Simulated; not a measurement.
The system is Li.

```
CELL_PARAMETERS angstrom
1.55050 0.89518 7.58830
-1.55050 0.89518 7.58830
0.00000 -1.79036 7.58830
ATOMIC_POSITIONS crystal
Li 0.77800 0.77800 0.77800
Li 0.22200 0.22200 0.22200
Li 0.00000 0.00000 0.00000
```

This isn't the form of Li at room conditions, which is bcc.

A run of the program on this cell left the log below. Logs are shortened: lines on timing, memory, paths and dates and some standing lists are left out, and cuts for length are marked.

```text
Warning: RAYON_NUM_THREADS=2 ignored (pool sized by the plan → 2); use --threads N
basis.fft_grid_basis auto: the FFT boxes are laid along the combinations [[1, 0, -1], [0, 1, -1], [0, 0, 1]] of the cell's own vectors, 3.101, 3.101 and 7.797 Å long. The dense box has 24×24×54 points. Along the cell's own vectors, as sized, it would have 54×54×54, 5.06 times as many. Of the 12 symmetry operations that the crystal satisfies within crystal.symmetry.tolerance (time reversal apart; of a slab, those that keep its plane) the dense box along the cell's own vectors carries 12, and the one as laid loses 8 of those. basis.fft_grid_basis: typed keeps the cell's own vectors: state it where this run's energies or levels are differenced outside the engine with another run's, or held beside a run that keeps those vectors.
Engine: dft, x86_64-unknown-linux-gnu
Pseudopotentials: kind: paw
Pseudopotential: Li, paw, valence charge 3, recommended cutoff 420 eV (normal), Li.paw
Functional definition: PBEsol
  exchange = pbesol_x
  correlation = pbesol_c
Crystal: 3 atoms, lattice volume = 63.194 Å³
Basis set: ecut = 420 eV, 1231 PW (Γ), FFT grids on a1−a3, a2−a3, a3, exchange–correlation on 48×48×108 points (8 copies of the dense FFT grid, shifted against one another)
Bands: 9, of which v1, the nominal top of the filled ones, is band 5 counted from 1 (4 counted from 0)
Symmetry: 12 space group operations
Space group: R-3m (ITA 166), of the structure as read, at distance tolerance 4.0e-5 Å
k-points: 116 of 1000
Non-local potential: Li, projectors of the file, l = 0: 3, l = 1: 2, l = 2: 1
PAW form: soft (Blöchl's): semilocal exchange-correlation on the pseudo side does not see the compensation charge
PAW one-centre angular grid: Li, 110 points (default); XC on 64 Gauss nodes
Initial density: superposition of atomic densities (neutral atoms: chi_scale 0, normalization atom), corrected by the library's trained network
Initial wavefunctions: pseudopotential atomic-orbital guess
Functional: x = pbesol(κ = 0.804, μ = 0.12345679012345678), c = pbesol(β = 0.046)
SCF iter   1: F=—  HF=-609.001999 eV  |F-HF|=—  |Δ(HF+E_count)|=         —  Δρ=1.45e-3  dr2=4.84e-4  ethr=1.77e-3  ⟨swp⟩=4.2  Hψ=6015  notcnv=0
preconditioner: auto → none  [metal: Δε(μ)=0.014 eV  Ē_g=5.240 eV  σ=0.050 eV  W_gap=0.07  n_scr=4 (ndim 8)  ℏωp=8.1 eV  f_vac=0.000  D(μ)=1.50/eV (n_scr^D=4)  sad-step TF]
SCF iter   2: F=—  HF=-609.000382 eV  |F-HF|=—  |Δ(HF+E_count)|=   1.62e-3  Δρ=6.65e-4  dr2=1.26e-4  ethr=5.38e-6  ⟨swp⟩=2.3  Hψ=2457  notcnv=0
SCF iter   3: F=—  HF=-609.000090 eV  |F-HF|=—  |Δ(HF+E_count)|=   2.92e-4  Δρ=5.80e-5  dr2=9.91e-6  ethr=1.40e-6  ⟨swp⟩=2.0  Hψ=1562  notcnv=0
SCF iter   4: F=—  HF=-609.000094 eV  |F-HF|=—  |Δ(HF+E_count)|=   3.69e-6  Δρ=1.04e-4  dr2=8.64e-5  ethr=1.10e-7  ⟨swp⟩=1.6  Hψ=1141  notcnv=0
iter 5 did not close the SCF: its close was put off for the readings that it lacked (scf_convergence_deferred on its scf_iter line)
[... 66 lines left out ...]
Free energy (F): -608.834219 eV
Harris-Foulkes:  -608.834219 eV  (|F-HF|=6.82e-13)
Internal energy: -608.822947 eV  (E = F + TS)
E sigma→0 (E₀):  -608.828583 eV
Entropy (-TS):   -0.011272 eV (-3.757 meV/atom)
Fermi energy:    1.846260 eV
--- Per-component energies (eV) ---
  E_band       = -260.434579
  E_kinetic    = 66.364049
  E_local      = -372.484894  (includes V_loc(G=0)·N_el)
  E_nonlocal   = -99.216807
  E_hartree    = 109.898274
  E_xc         = -30.945555
  E_vxc        = -40.115563  (∫ρ·V_xc dr)
  E_paw        = -58.836878  (= ΣΔE_a)
  E_vpaw       = -34.777921  (= ΣTr[D̂ρ^β])
  E_aug_tail   = 0.000016  (compensation charges beyond the density's cutoff)
  E_ewald      = -223.601153
  E_smearing   = -0.011272  (= −TS)
  E_closure    = -0.000000  (closes the sum)
  Σ components = -608.834219   (vs F -608.834219, Δ=0.00e0)
--- Forces (eV/Å), atoms counted from 1 ---
  atom   1  Li    -0.00000000     0.00000000    -0.00003428
  atom   2  Li     0.00000000    -0.00000000     0.00003428
  atom   3  Li     0.00000000     0.00000000     0.00000000
  max |Σ_I F_I| component: 6.78e-21 eV/Å
--- Stress (GPa, compression-positive) ---
        4.989105      -0.000000      -0.000000
       -0.000000       4.989105       0.000000
       -0.000000       0.000000       4.987146
  P = ⅓ Tr σ = 4.9885 GPa (49.885 kbar)
--- Band table (eV; the first three rows and the last of 116) ---
  k-point 0: bands = ["-43.6539", "-43.6157", "-43.6128", "-1.9567", "0.2140", "0.2155", "9.0563", "9.0589", "16.8732"]
  k-point 1: bands = ["-43.6498", "-43.6141", "-43.6099", "-1.7864", "0.2644", "0.5459", "8.7830", "9.4605", "14.9051"]
  k-point 2: bands = ["-43.6388", "-43.6091", "-43.6034", "-1.2733", "0.6761", "1.2606", "8.4760", "9.9087", "12.2105"]
  k-point 115: bands = ["-43.6423", "-43.6391", "-43.6010", "-1.4084", "-1.4069", "1.9036", "5.9076", "14.8177", "14.8352"]
--- Relaxed structure (5 steps of the walk, 5 accepted, 1 SCFs on fresh bases) ---
  F+E_penalty+E_count = -608.83421884 eV   max|allowed force component| = 3.428e-5 eV/Å   (the final SCF, on the basis selected at the relaxed cell)
  cell:  # Å, volume = 47.4846 Å³
    - [1.419103616541718, 0.8193198550183323, 6.806657663532965]
    - [-1.419103616541718, 0.8193198550183323, 6.806657663532965]
    - [-7.139449218035979e-34, -1.6386397100366645, 6.806657663532965]
  atoms:
    - { symbol: Li, position: [0.77777613204889, 0.77777613204889, 0.77777613204889] }
    - { symbol: Li, position: [0.22222386795111024, 0.22222386795111024, 0.22222386795111024] }
    - { symbol: Li, position: [3.1750697271839835e-21, 3.175069727183864e-21, 3.175069727183751e-21] }
```

**Question.** What input gives this log?

**Answer.** Relaxation of cell and atoms with PBEsol, no spin polarisation. The files as run (others can give the same):

input.yaml
```yaml
crystal:
  lattice:
    - [1.5505, 0.8951815924, 7.5883]
    - [-1.5505, 0.8951815924, 7.5883]
    - [0.0, -1.7903631848, 7.5883]
  atoms:
    - { symbol: Li, position: [0.778, 0.778, 0.778] }
    - { symbol: Li, position: [0.222, 0.222, 0.222] }
    - { symbol: Li, position: [0.0, 0.0, 0.0] }
hamiltonian:
  xc: pbesol
  pseudopotentials: { kind: paw }
kpoints:
  mp_grid: { grid: [10, 10, 10] }
scf:
  occupations: { method: fermi_dirac, width: 0.05 }
output:
  forces: true
  stress: true
  eigenvalues: true
relax:
  f_tol: 0.01
  max_steps: 40
  cell: { stress_tol: 0.05, p_target: 5.0 }
```

Potentials or basis: built-in PAW.
Run with:
```bash
$ dft run input.yaml --threads 2 --pin off --max-ram 5632MiB --backend cpu --events-out ev --progress --plain --runs-dir out
```

Caveat: the volume moved by over 15 %; the plane-wave basis is chosen anew once the cell has moved, so the energies of steps on either side of that aren't comparable.

Run time: the PBEsol cell relaxation behind this (3 atoms in its input) took 3.6 s on 2 threads of AMD EPYC 9R45 (Zen 5), with a peak memory of 0.44 GiB. The host was shared with other jobs. The program was a development build.
